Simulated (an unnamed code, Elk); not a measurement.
Mo: Fourier components of the all-electron density

```
CELL_PARAMETERS angstrom
-1.57100 1.57100 1.57100
1.57100 -1.57100 1.57100
1.57100 1.57100 -1.57100
ATOMIC_POSITIONS crystal
Mo 0.00000 0.00000 0.00000
```

Conventional cell: a = 3.142 Å, b = 3.142 Å, c = 3.142 Å, α = 90.00°, β = 90.00°, γ = 90.00°. Around Mo (atom 1) lie 8 Mo at 2.72 Å.

The cell is COD entry 9011605, as deposited and not checked against the literature; nothing was relaxed. It is an old determination, and later ones may differ.

These are results of Elk 11.2.3 with local patches, DFT, PBE, all-electron APW+lo, Dirac cores, scalar-relativistic bands, not measurements.

The runs use a Γ-centred 13×13×13 k mesh, Fermi–Dirac smearing of 0.0272 eV, R·Kmax = 8 on the mean sphere radius, lmax = 10, no spin polarisation; the unnamed code's LAPW agrees with Elk's plain run of this crystal in finding no gap (where the two part, Elk's levels and gaps are left out).

|F| is in electrons for the cell listed above (1 atom), for atoms at rest (no thermal factor, no anomalous dispersion); h k l refer to that cell's reciprocal vectors, one member of each set of equal d and |F|.

| h k l | count | d (Å) | sin θ/λ (1/Å) | F modulus (e) |
| --- | --- | --- | --- | --- |
| 1 0 -1 | 12 | 2.2217 | 0.225 | ? |
| 1 -1 1 | 6 | 1.5710 | 0.318 | 27.56 |
| 0 2 -1 | 24 | 1.2827 | 0.390 | 25.09 |
| 2 -2 0 | 12 | 1.1109 | 0.450 | 23.22 |
| 1 -1 -2 | 24 | 0.9936 | 0.503 | 21.72 |
| 1 1 -3 | 8 | 0.9070 | 0.551 | 20.68 |
| 1 0 2 | 48 | 0.8397 | 0.595 | 19.70 |
| 2 -2 2 | 6 | 0.7855 | 0.637 | 18.80 |
| 2 2 -1 | 24 | 0.7406 | 0.675 | 18.12 |
| 3 0 -3 | 12 | 0.7406 | 0.675 | 18.15 |
| 1 -3 -1 | 24 | 0.7026 | 0.712 | 17.48 |
| 1 -4 1 | 24 | 0.6699 | 0.746 | 16.91 |
| 0 2 2 | 24 | 0.6414 | 0.780 | ? |
| 2 -2 3 | 24 | 0.6162 | 0.811 | 15.79 |
| 3 -4 0 | 48 | 0.6162 | 0.811 | 15.82 |
| 4 -2 1 | 48 | 0.5736 | 0.872 | ? |

Question: Fill in the row 0 2 2.

Answer: |F| = 16.34 e.

Question: Fill in the row 1 0 -1.

Answer: |F| = 31.63 e.

Question: Fill in the row 4 -2 1.

Answer: |F| = 14.85 e.

Question: What is F(000)?

Answer: The number of electrons in the cell, 42.

Wall-clock: unnamed code, 8.2 s on one thread of Intel Xeon 6975P-C (Granite Rapids). The hosts were shared, and the unnamed code was a development build.
